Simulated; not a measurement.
**E(M) for GdGa (Cmcm)**

The source of the geometry is a structure from the Materials Project; atoms and cell stay fixed.

Functional, mesh and filling: PBE, 6×6×6 k mesh, Fermi–Dirac smearing of 0.05 eV. PAW means the program on its default frozen-core files; LAPW is all-electron LAPW. Site moments are integrated in spheres about the atoms, whose radii differ between the methods.

The first input and its command:

```yaml
crystal:
  lattice:
    - [2.1271917165, -5.5380995285, 0.0]
    - [2.1271917165, 5.5380995285, 0.0]
    - [0.0, 0.0, 4.14298222]
  atoms:
    - { symbol: Gd, position: [0.64406981, 0.35593019, 0.75], spin: 7.0 }
    - { symbol: Gd, position: [0.35593019, 0.64406981, 0.25], spin: 7.0 }
    - { symbol: Ga, position: [0.93033379, 0.06966621, 0.75] }
    - { symbol: Ga, position: [0.06966621, 0.93033379, 0.25] }
magnetization:
  spin_polarized: true
kpoints:
  mp_grid: { grid: [6, 6, 6] }
scf:
  occupations: { method: fermi_dirac, width: 0.05 }
hamiltonian:
  xc: pbe
  pseudopotentials: { kind: paw }
output:
  forces: true
  stress: true
  eigenvalues: true
  populations: true
  dos: { projected: true, de: 0.1, e_range: [-8, 5] }
  write_density: true
  write_potential: true
  elf: true
  volumetric_format: npy
```

Command: `dft run input.yaml --threads 2 --pin off --max-ram 6144MiB --backend cpu --events-out ev --progress --plain --runs-dir out`

The input for «total moment held at 16.64 μB» by PAW differs from it in these lines, output keys apart:

```diff
-    - { symbol: Gd, position: [0.64406981, 0.35593019, 0.75], spin: 7.0 }
-    - { symbol: Gd, position: [0.35593019, 0.64406981, 0.25], spin: 7.0 }
+    - { symbol: Gd, position: [0.64406981, 0.35593019, 0.75], spin: 8.32 }
+    - { symbol: Gd, position: [0.35593019, 0.64406981, 0.25], spin: 8.32 }
+  initial_magnetization: 16.64
+  spin_locking: { lock_magnetization: hard }
```

The input for «total moment held at 16.64 μB» by LAPW differs from it in these lines, output keys apart:

```diff
-    - { symbol: Gd, position: [0.64406981, 0.35593019, 0.75], spin: 7.0 }
-    - { symbol: Gd, position: [0.35593019, 0.64406981, 0.25], spin: 7.0 }
+    - { symbol: Gd, position: [0.64406981, 0.35593019, 0.75], spin: 8.32 }
+    - { symbol: Gd, position: [0.35593019, 0.64406981, 0.25], spin: 8.32 }
+  initial_magnetization: 16.64
+  spin_locking: { lock_magnetization: hard }
-  pseudopotentials: { kind: paw }
+  pseudopotentials: { kind: all_electron, lapw: { basis_error: 0.001 } }
```

The total moment M of the cell is held by giving each spin its own Fermi level. Half their difference over μB is the field that would hold M, so μB·B = dF/dM. Energies count from each method's free run. The held moment starts on the atoms that carry the free run's moments.

The free PAW run: Site moments (μB): Gd1 7.14, Gd2 7.14, Ga3 -0.01, Ga4 -0.01. Cell moment 15.12 μB.

```json
{"M (μB/cell)": "12.86", "ΔF PAW (meV/cell)": "+358.2", "ΔF LAPW (meV/cell)": "–", "B, PAW (T)": "-4311", "largest site moment, PAW (μB)": "6.77", "pressure, PAW (GPa)": "1.5"}
{"M (μB/cell)": "16.64", "ΔF PAW (meV/cell)": "+291.7", "ΔF LAPW (meV/cell)": "+293.4", "B, PAW (T)": "+6228", "largest site moment, PAW (μB)": "7.38", "pressure, PAW (GPa)": "1.0"}
{"M (μB/cell)": "18.15", "ΔF PAW (meV/cell)": "+1199.6", "ΔF LAPW (meV/cell)": "+1202.5", "B, PAW (T)": "+15869", "largest site moment, PAW (μB)": "7.63", "pressure, PAW (GPa)": "1.7"}
{"M (μB/cell)": "20.42", "ΔF PAW (meV/cell)": "+4239.0", "ΔF LAPW (meV/cell)": "+4243.7", "B, PAW (T)": "+30028", "largest site moment, PAW (μB)": "7.94", "pressure, PAW (GPa)": "6.0"}
```

Against an unpolarised PAW run, spin polarisation gains 3755.2 meV per atom; the pressure goes from 1.2 to 1.1 GPa.

Separate runs put a uniform field on the spins (g = 2):

```json
{"field (T)": "200", "M PAW (μB/cell)": "15.170", "M LAPW (μB/cell)": "–"}
{"field (T)": "1000", "M PAW (μB/cell)": "15.340", "M LAPW (μB/cell)": "15.336"}
{"field (T)": "3000", "M PAW (μB/cell)": "15.748", "M LAPW (μB/cell)": "–"}
```

Without U a semilocal functional puts the f levels too near the Fermi level, which can change moments and the order of magnetic states; site and cell moments are spin moments. Spin–orbit coupling is left out although heavy atoms are present. With open f shells a run can end in a state that isn't the lowest. The magnetic state is the one that this cell and start allow. It needn't be the compound's measured order, which may need a larger cell or be absent. Left out because they would open the f shell, whose fillings are many: PAW, total moment held at 3.78 μB; PAW, total moment held at 7.56 μB; PAW, total moment held at 10.59 μB. Left out because it may lie on a higher state: PAW, total moment held at 0 μB.

Timing: 14 timed runs behind this (inputs of 4 atoms) took 6.2 to 46 s of wall time each (median 8.8 s), on 2 threads of AMD EPYC 9R45 (Zen 5). The hosts were shared, so the times are rough. The program was a development build.
